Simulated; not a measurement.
# How ZrPbO3 stores the work of compression

Computed with DFT PBEsol, scalar-relativistic, plane waves, PAW. Settings: 420 eV cutoff, 6×6×6 k-mesh, Gaussian smearing of 0.02 eV, no spin polarisation.

The relaxed crystal:

```
Zr Pb O
1.0
     4.11529    0.00000    0.00000
     0.00000    2.93078    2.99786
     0.00000   -2.93078    2.99786
Zr Pb O
1 1 3
Direct
  0.50000 0.50768 0.50768
  0.00000 0.95015 0.95015
  0.50000 0.02935 0.56192
  0.50000 0.56192 0.02935
  0.00000 0.55790 0.55790
```

Cell and atoms were relaxed at each target pressure within the start's symmetry (Amm2), at zero temperature; other phases can be more stable under pressure. H = E + PV with P the target; E is the free energy at the smearing used, whose derivative the pressure is, per atom and counted from zero pressure. The mesh named is that at zero pressure; some other pressures ran on another.

Spin-orbit coupling is left out, which matters for the bands and energies of heavy elements.

```csv
P (GPa),V (Å³/atom),E − E0 (meV),H − H0 (meV)
0,14.463,0.0,0.0
3,14.151,2.8,267.8
8,13.713,17.8,702.5
15,13.195,54.6,1290.0
30,12.296,179.3,2481.6
60,10.880,569.4,4643.9
```

Q: Thermodynamics gives dH/dP = V along a relaxed path. Integrate V over P by the trapezoid rule and compare with the computed enthalpies.

A: With 1 eV/Å³ = 160.22 GPa, each step adds the mean volume times ΔP / 160.22:
```tsv
P (GPa)	∫V dP (meV)	H − H0 (meV)	difference (meV)
3	267.9	267.8	0.1
8	702.7	702.5	0.2
15	1290.5	1290.0	0.5
30	2483.8	2481.6	2.2
60	4653.5	4643.9	9.7
```

V(P) curves upward, so the trapezoid rule runs high; integrating a smooth curve through the same points (P as a polynomial of degree 4 in ln V) puts that excess at about 7.3 meV at 60 GPa, against the 9.7 meV found. What is left comes from the shape of V(P) between points this far apart, and from the mesh, the smearing and the stress tolerance.

Q: At 60 GPa, how much of the enthalpy change is stored energy and how much is the PV term?

A: E rises by 569 meV/atom and PV is 60 × 10.880 / 160.22 = 4075 meV/atom, so PV makes 88 % of ΔH. So between rival structures at high pressure a small difference in volume can outweigh the difference in energy: 1 % of this volume is worth 40.7 meV/atom at this pressure.

Q: What bulk modulus do the lowest pressures give?

A: From the pressures that the runs reached, -3.00 GPa (14.818 Å³) and 3.04 GPa (14.151 Å³), B = −ΔP/Δln V = 6.04 / 0.0460 = 131 GPa, a mean over that range.

Q: The gap is 2.608 eV at -3.00 GPa and 2.574 eV at 3.04 GPa. What pressure coefficient and volume deformation potential follow?

A: dE_g/dP = -5.6 meV/GPa, and a_V = dE_g/d ln V = −B dE_g/dP = 0.73 eV. A gap that closes or barely moves under pressure is usual where the conduction edge lies away from the zone centre, has d character, or where the bands broaden faster than they shift. If the edges move to other points of the zone within the range, this is a mean of two slopes. Gaps are Kohn–Sham gaps over the whole zone.

Cost: 7 runs of about 16 core-minutes in all, on Arm Neoverse V1 (shared hosts).

Compression stores little energy at first because the crystal starts at its energy minimum: E rises roughly with the square of the pressure, while the PV term rises linearly. The stored share of the enthalpy therefore grows at every step, yet remains the smaller part even at 60 GPa. Volume loss per unit pressure falls throughout, as expected when closed-shell repulsion between the ions steepens at short distances.

In the relaxed cell at zero pressure, Pb shifts against the oxygen framework much more than Zr does, the usual signature of a Pb 6s lone pair mixing with O 2p and Pb 6p. The five-atom cell leaves no room for the octahedral rotations and antipolar Pb order of the known ground state of lead zirconate. Compression must therefore act through bond lengths and polar shifts, which probably makes this lattice stiffer than one free to tilt. Whether the polar distortion survives to the highest pressure can't be read from volumes and energies alone.
